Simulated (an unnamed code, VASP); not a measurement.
## One calculation of HgSe, two programs

Contents of INCAR:

```
SYSTEM = HgSe
PREC = Accurate ; ENCUT = 520
EDIFF = 1E-6 ; ISMEAR = -1
SIGMA = 0.03 ; LREAL = .False.
LASPH = .True. ; NELM = 80
ALGO = Normal ; ISIF = 2
LWAVE = .False. ; LCHARG = .True.
GGA = PE ; LELF = .True.
LVHAR = .True. ; NBANDS = 16
```

KPOINTS

```
regular mesh
0
Gamma
  4 4 4
  0 0 0
```

POSCAR

```
HgSe
1.0
    0.0000000000      3.0390000000      3.0390000000
    3.0390000000      0.0000000000      3.0390000000
    3.0390000000      3.0390000000      0.0000000000
Hg Se
1 1
Direct
    0.0000000000      0.0000000000      0.0000000000
    0.7500000000      0.7500000000      0.7500000000
```

input.yaml

```yaml
crystal:
  lattice:
    - [0.0, 3.039, 3.039]
    - [3.039, 0.0, 3.039]
    - [3.039, 3.039, 0.0]
  atoms:
    - { symbol: Hg, position: [0.0, 0.0, 0.0] }
    - { symbol: Se, position: [0.75, 0.75, 0.75] }
kpoints:
  mp_grid: { grid: [4, 4, 4] }
scf:
  occupations: { method: fermi_dirac, width: 0.03 }
hamiltonian:
  xc: pbe
  pseudopotentials: { kind: all_electron, lapw: { basis_error: 0.002 } }
output:
  forces: true
  stress: true
  eigenvalues: true
```

Alike in both runs: task single point; functional PBE; k mesh 4 × 4 × 4; occupations fermi-dirac, width 0.03 eV; no spin polarisation.

```csv
,VASP,unnamed code
version,VASP 6.6.1,unnamed code
potentials or method,"VASP PAW PBE potentials, release 64 (Hg, Se)","all-electron LAPW, scalar-relativistic"
plane-wave cutoff (eV),520,see its input
```

The unnamed code gave:

```
gap on the k mesh at the Fermi level (eV) : none
pressure (GPa)                            : 5.1
```

Question: Estimate VASP's values.

Answer: gap on the k mesh at the Fermi level (eV): none; pressure (GPa): 5.4.

A gap of «none» marks a metal or a gap that the smearing closes. The unnamed code ran all-electron here, so the differences hold the error of VASP's frozen core and of both bases.

Caveats: the k mesh is coarse (spacing up to 0.45 Å⁻¹), so the values aren't converged. The runs have no spin-orbit coupling, so splittings on Hg are missing.

How long it took:

|  | VASP | unnamed code |
| --- | --- | --- |
| wall time | not given | 6.7 s |
| run on | 1 core | 1 thread |
| processor | Intel Xeon Platinum 8488C (Sapphire Rapids) | Arm Neoverse V2 |
| launch command | `mpirun -np 1 vasp_std > vasp.out` | `dft run input.yaml --threads 1 --pin off --max-ram 2560MiB --backend cpu --events-out ev --progress --plain --runs-dir out` |

Each time is that of a single run on a host shared with other jobs, which can slow it. A time includes anything else that the run computed. The unnamed code was a development build.
